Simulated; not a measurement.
# NaBi (P4/mmm): further runs, part 2 of 2

The steps go on from the part before.

### 4 Single point, PBE

input.yaml

```yaml
crystal:
  lattice:
    - [3.40520362, 0.0, 0.0]
    - [0.0, 3.40520362, 0.0]
    - [0.0, 0.0, 4.86713862]
  atoms:
    - { symbol: Bi, position: [0.0, 0.0, 0.0] }
    - { symbol: Na, position: [0.5, 0.5, 0.5] }
hamiltonian:
  xc: pbe
  pseudopotentials: { kind: paw }
kpoints:
  mp_grid: { grid: [8, 8, 6] }
scf:
  occupations: { method: gaussian, width: 0.018 }
output:
  forces: true
  stress: true
  eigenvalues: true
  write_density: true
  write_potential: true
  elf: true
  volumetric_format: npy
```

Launch:

```
$ dft run input.yaml --threads 2 --pin off --max-ram 5632MiB --backend cpu --events-out ev --progress --plain --runs-dir out
```

Run time: 3.6 s. Hardware: 2 threads of Intel Xeon at 2.50GHz (Skylake/Cascade Lake), shared host; peak memory 0.38 GiB.

Results (log left out):

* Free energy: -13883.5912 eV
* Pressure: 0.8 GPa
* Band gap on the k mesh: none (metal or under the smearing width)

Stress tensor (GPa, compression positive):
```
0.94 0.00 0.00
0.00 0.94 0.00
0.00 0.00 0.62
```

Levels at points of the mesh, in eV from the Fermi level:
| k point | band 8 | band 9 | band 10 | band 11 | band 12 | band 13 | band 14 | band 15 | band 16 |
| --- | --- | --- | --- | --- | --- | --- | --- | --- | --- |
| (0.00, 0.00, 0.00) | -22.36 | -22.36 | -11.84 | -1.93 | 0.52 | 3.03 | 3.03 | 6.30 | 6.83 |
| (0.00, 0.00, -0.50) | -22.36 | -22.36 | -11.66 | -4.14 | 3.20 | 3.20 | 6.25 | 6.51 | 7.99 |
| (0.00, -0.50, 0.00) | -22.36 | -22.32 | -10.27 | -4.24 | -0.24 | 3.10 | 4.63 | 4.64 | 4.70 |
| (0.00, -0.50, -0.50) | -22.36 | -22.31 | -10.16 | -3.87 | -2.01 | 1.40 | 4.88 | 8.53 | 9.35 |
| (-0.50, -0.50, 0.00) | -22.33 | -22.31 | -8.77 | -2.48 | -2.48 | 1.61 | 2.49 | 5.73 | 6.42 |
| (-0.50, -0.50, -0.50) | -22.33 | -22.30 | -8.65 | -2.26 | -2.26 | -0.13 | 3.12 | 3.62 | 3.62 |

Caveat: spin-orbit coupling is left out, which moves the levels of the heavy elements.

### 5 Single point, PBE

input.yaml, as its differences from that of step 4:

```diff
@@ -14,3 +14,3 @@
 scf:
-  occupations: { method: gaussian, width: 0.018 }
+  occupations: { method: gaussian, width: 0.019 }
 output:
@@ -19,5 +19 @@
   eigenvalues: true
-  write_density: true
-  write_potential: true
-  elf: true
-  volumetric_format: npy
```

Potentials or basis: built-in PAW.

Launch:

```
$ dft run input.yaml --threads 2 --pin off --max-ram 5632MiB --backend cpu --events-out ev --progress --plain --runs-dir out
```

Log:

```text
Warning: RAYON_NUM_THREADS=2 ignored (pool sized by the plan → 2); use --threads N
Engine: dft, x86_64-unknown-linux-gnu
Pseudopotentials: kind: paw
Pseudopotential: Bi, paw, valence charge 15, recommended cutoff 420 eV (normal), Bi.paw
Pseudopotential: Na, paw, valence charge 9, recommended cutoff 420 eV (normal), Na.paw
Functional definition: PBE
  parameter kappa = 0.804
  parameter beta = 0.06672455060314922
  exchange = pbe_x(kappa = kappa, mu = beta*pi^2/3)
  correlation = pbe_c(beta = beta)
Crystal: 2 atoms, lattice volume = 56.436 Å³
Basis set: ecut = 420 eV, 1093 PW (Γ), exchange–correlation on 48×48×72 points (8 copies of the dense FFT grid, shifted against one another)
Bands: 16, of which v1, the nominal top of the filled ones, is band 12 counted from 1 (11 counted from 0)
Symmetry: 16 space group operations
Space group: P4/mmm (ITA 123), of the structure as read, at distance tolerance 3.8e-5 Å
k-points: 60 of 384
Non-local potential: Bi, projectors of the file, l = 0: 2, l = 1: 2, l = 2: 2, l = 3: 2
Non-local potential: Na, projectors of the file, l = 0: 3, l = 1: 2, l = 2: 1
PAW form: soft (Blöchl's): semilocal exchange-correlation on the pseudo side does not see the compensation charge
PAW one-centre angular grid: Bi, 590 points (default); XC on 64 Gauss nodes
PAW one-centre angular grid: Na, 110 points (default); XC on 64 Gauss nodes
Initial density: superposition of atomic densities (neutral atoms: chi_scale 0, normalization atom), corrected by the library's trained network
Initial wavefunctions: pseudopotential atomic-orbital guess
Functional: x = pbe(κ = 0.804, μ = 0.2195149727645171), c = pbe(β = 0.06672455060314922)
SCF iter   1: F=—  HF=-13883.597347 eV  |F-HF|=—  |Δ(HF+E_count)|=         —  Δρ=3.41e-3  dr2=1.55e-2  ethr=1.77e-3  ⟨swp⟩=6.0  Hψ=4593  notcnv=0
preconditioner: auto → none  [insulator: Δε(μ)=0.036 eV  Ē_g=9.292 eV  σ=0.019 eV  W_gap=0.77  n_scr=14 (ndim 8)  ℏωp=12.1 eV  f_vac=0.000  D(μ)=1.85/eV (n_scr^D=14)  ε∞_Penn≈2.7]
SCF iter   2: F=—  HF=-13883.591341 eV  |F-HF|=—  |Δ(HF+E_count)|=   6.01e-3  Δρ=8.72e-4  dr2=7.70e-4  ethr=6.47e-5  ⟨swp⟩=2.5  Hψ=1788  notcnv=0  defer=13
SCF iter   3: F=—  HF=-13883.591219 eV  |F-HF|=—  |Δ(HF+E_count)|=   1.22e-4  Δρ=2.94e-4  dr2=5.73e-5  ethr=3.21e-6  ⟨swp⟩=2.0  Hψ=1621  notcnv=0  defer=13
SCF iter   4: F=—  HF=-13883.591185 eV  |F-HF|=—  |Δ(HF+E_count)|=   3.36e-5  Δρ=9.31e-5  dr2=4.85e-6  ethr=2.39e-7  ⟨swp⟩=2.5  Hψ=1353  notcnv=0  defer=13
SCF iter   5: F=—  HF=-13883.591190 eV  |F-HF|=—  |Δ(HF+E_count)|=   4.48e-6  Δρ=1.58e-5  dr2=1.22e-7  ethr=2.02e-8  ⟨swp⟩=2.0  Hψ=1124  notcnv=0  defer=13
SCF iter   6: F=-13883.591190 eV  HF=-13883.591190 eV  |F-HF|=2.44e-9  |Δ(HF+E_count)|=   8.70e-8  Δρ=3.42e-6  dr2=3.98e-9  ethr=4.17e-10  ⟨swp⟩=6.6  Hψ=4235  notcnv=0
SCF 1 converged in 6 iterations: F = -13883.591190 eV  dr2 = 3.98e-9
SCF converged after 6 iterations
Free energy (F): -13883.591190 eV
Harris-Foulkes:  -13883.591190 eV  (|F-HF|=2.44e-9)
Internal energy: -13883.590748 eV  (E = F + TS)
E sigma→0 (E₀):  -13883.590969 eV
Entropy (-TS):   -0.000442 eV (-0.221 meV/atom)
Fermi energy:    7.693089 eV
--- Per-component energies (eV) ---
  E_band       = -319.597602
  E_kinetic    = 423.769528
  E_local      = -2778.171795  (includes V_loc(G=0)·N_el)
  E_nonlocal   = 674.035757
  E_hartree    = 940.584535
  E_xc         = -190.248377
  E_vxc        = -194.429433  (∫ρ·V_xc dr)
  E_paw        = -10926.465166  (= ΣΔE_a)
  E_vpaw       = -325.969197  (= ΣTr[D̂ρ^β])
  E_aug_tail   = -0.000480  (compensation charges beyond the density's cutoff)
  E_ewald      = -2027.094751
  E_smearing   = -0.000442  (= −TS)
  E_closure    = -0.000000  (closes the sum)
  Σ components = -13883.591190   (vs F -13883.591190, Δ=0.00e0)
--- Forces (eV/Å), atoms counted from 1 ---
  atom   1  Bi    -0.00000000     0.00000000     0.00000000
  atom   2  Na     0.00000000    -0.00000000    -0.00000000
  max |Σ_I F_I| component: 8.59e-29 eV/Å
--- Stress (GPa, compression-positive) ---
        0.942113       0.000000       0.000000
        0.000000       0.942113       0.000000
        0.000000       0.000000       0.618657
  P = ⅓ Tr σ = 0.8343 GPa (8.343 kbar)
--- Band table (eV; the first three rows and the last of 60) ---
  k-point 0: bands = ["-44.7954", "-16.7091", "-16.7014", "-16.7014", "-14.9227", "-14.7230", "-14.7223", "-14.6710", "-14.6710", "-4.1520", "5.7625", "8.2122", "10.7217", "10.7217", "13.9978", "14.5269"]
  k-point 1: bands = ["-44.7954", "-16.7098", "-16.7015", "-16.7015", "-14.9227", "-14.7223", "-14.7220", "-14.6709", "-14.6709", "-4.1076", "4.9062", "9.5318", "10.7632", "10.7632", "14.0988", "14.6699"]
  k-point 2: bands = ["-44.7954", "-16.7112", "-16.7018", "-16.7018", "-14.9226", "-14.7223", "-14.7201", "-14.6707", "-14.6707", "-4.0146", "3.9233", "10.8500", "10.8500", "11.8886", "14.3240", "15.0980"]
  k-point 59: bands = ["-44.7909", "-16.7460", "-16.7460", "-16.7004", "-14.8404", "-14.7249", "-14.7249", "-14.6345", "-14.6118", "-0.9531", "5.4324", "5.4324", "7.5623", "10.8141", "11.3154", "11.3154"]
```

Wall time 2.5 s (2 threads of Intel Xeon at 2.50GHz (Skylake/Cascade Lake), shared host); peak memory 0.37 GiB.

Results:

* Free energy: -13883.5912 eV
* Pressure: 0.8 GPa
* Band gap on the k mesh: none (metal or under the smearing width)

Stress tensor (GPa, compression positive):
```
0.94 0.00 0.00
0.00 0.94 0.00
0.00 0.00 0.62
```

Levels at points of the mesh, in eV from the Fermi level:
```tsv
k point	band 9	band 10	band 11	band 12	band 13	band 14	band 15	band 16
(0.00, 0.00, 0.00)	-22.36	-11.85	-1.93	0.52	3.03	3.03	6.30	6.83
(0.00, 0.00, -0.50)	-22.36	-11.66	-4.14	3.20	3.20	6.25	6.51	7.99
(0.00, -0.50, 0.00)	-22.32	-10.27	-4.24	-0.24	3.10	4.63	4.64	4.70
(0.00, -0.50, -0.50)	-22.31	-10.16	-3.87	-2.01	1.40	4.88	8.53	9.35
(-0.50, -0.50, 0.00)	-22.31	-8.77	-2.48	-2.48	1.61	2.49	5.73	6.42
(-0.50, -0.50, -0.50)	-22.30	-8.65	-2.26	-2.26	-0.13	3.12	3.62	3.62
```

Caveat: spin-orbit coupling is left out, which moves the levels of the heavy elements.

### 6 Single point, PBE

input.yaml, as its differences from that of step 5:

```diff
@@ -14,3 +14,3 @@
 scf:
-  occupations: { method: gaussian, width: 0.019 }
+  occupations: { method: gaussian, width: 0.02 }
 output:
```

Potentials or basis: built-in PAW.

Launch:

```
$ dft run input.yaml --threads 2 --pin off --max-ram 5632MiB --backend cpu --events-out ev --progress --plain --runs-dir out
```

Log:

```text
Warning: RAYON_NUM_THREADS=2 ignored (pool sized by the plan → 2); use --threads N
[... 9 set-up lines as earlier in the session ...]
Crystal: 2 atoms, lattice volume = 56.436 Å³
Basis set: ecut = 420 eV, 1093 PW (Γ), exchange–correlation on 48×48×72 points (8 copies of the dense FFT grid, shifted against one another)
Bands: 16, of which v1, the nominal top of the filled ones, is band 12 counted from 1 (11 counted from 0)
[... 1 set-up line as earlier in the session ...]
[... 29 lines left out ...]
  E_local      = -2778.171796  (includes V_loc(G=0)·N_el)
  E_nonlocal   = 674.035743
  E_hartree    = 940.584541
  E_xc         = -190.248384
  E_vxc        = -194.429441  (∫ρ·V_xc dr)
  E_paw        = -10926.465151  (= ΣΔE_a)
  E_vpaw       = -325.969181  (= ΣTr[D̂ρ^β])
  E_aug_tail   = -0.000480  (compensation charges beyond the density's cutoff)
  E_ewald      = -2027.094751
  E_smearing   = -0.000466  (= −TS)
  E_closure    = -0.000000  (closes the sum)
  Σ components = -13883.591213   (vs F -13883.591213, Δ=0.00e0)
--- Forces (eV/Å), atoms counted from 1 ---
  atom   1  Bi    -0.00000000     0.00000000     0.00000000
  atom   2  Na     0.00000000    -0.00000000    -0.00000000
  max |Σ_I F_I| component: 9.23e-29 eV/Å
--- Stress (GPa, compression-positive) ---
        0.942239       0.000000       0.000000
        0.000000       0.942239       0.000000
        0.000000       0.000000       0.618478
  P = ⅓ Tr σ = 0.8343 GPa (8.343 kbar)
--- Band table (eV; the first three rows and the last of 60) ---
  k-point 0: bands = ["-44.7954", "-16.7091", "-16.7014", "-16.7014", "-14.9227", "-14.7230", "-14.7223", "-14.6710", "-14.6710", "-4.1519", "5.7625", "8.2122", "10.7217", "10.7217", "13.9978", "14.5269"]
  k-point 1: bands = ["-44.7954", "-16.7098", "-16.7015", "-16.7015", "-14.9227", "-14.7223", "-14.7220", "-14.6709", "-14.6709", "-4.1076", "4.9062", "9.5318", "10.7632", "10.7632", "14.0988", "14.6699"]
  k-point 2: bands = ["-44.7954", "-16.7112", "-16.7018", "-16.7018", "-14.9226", "-14.7223", "-14.7201", "-14.6707", "-14.6707", "-4.0146", "3.9233", "10.8500", "10.8500", "11.8886", "14.3240", "15.0980"]
  k-point 59: bands = ["-44.7909", "-16.7460", "-16.7460", "-16.7004", "-14.8404", "-14.7249", "-14.7249", "-14.6345", "-14.6118", "-0.9531", "5.4324", "5.4324", "7.5623", "10.8142", "11.3154", "11.3154"]
```

Wall time 2.5 s (2 threads of Intel Xeon at 2.50GHz (Skylake/Cascade Lake), shared host); peak memory 0.37 GiB.

What came out:

```
Free energy            : -13883.5912 eV
Pressure               : 0.8 GPa
Band gap on the k mesh : none (metal or under the smearing width)
```

Caveat: spin-orbit coupling is left out, which moves the levels of the heavy elements.

### 7 Summary

| smearing | gap on the mesh (eV) | pressure (GPa) |
| --- | --- | --- |
| gaussian 0.016 eV | none | 0.8 |
| gaussian 0.017 eV | none | 0.8 |
| gaussian 0.018 eV | none | 0.8 |
| gaussian 0.019 eV | none | 0.8 |
| gaussian 0.02 eV | none | 0.8 |

Alike in all rows: task single point; level PBE; potentials or basis built-in PAW; no spin polarisation; cell as given; k mesh 8 × 8 × 6; cutoff (eV) 420.

Every run on the cell as given and a fine mesh finds a metal.

Caveats: spin-orbit coupling is left out, which moves the levels of the heavy elements.

Total energies depend on the potentials used, so only differences within one code and one set of settings carry meaning.
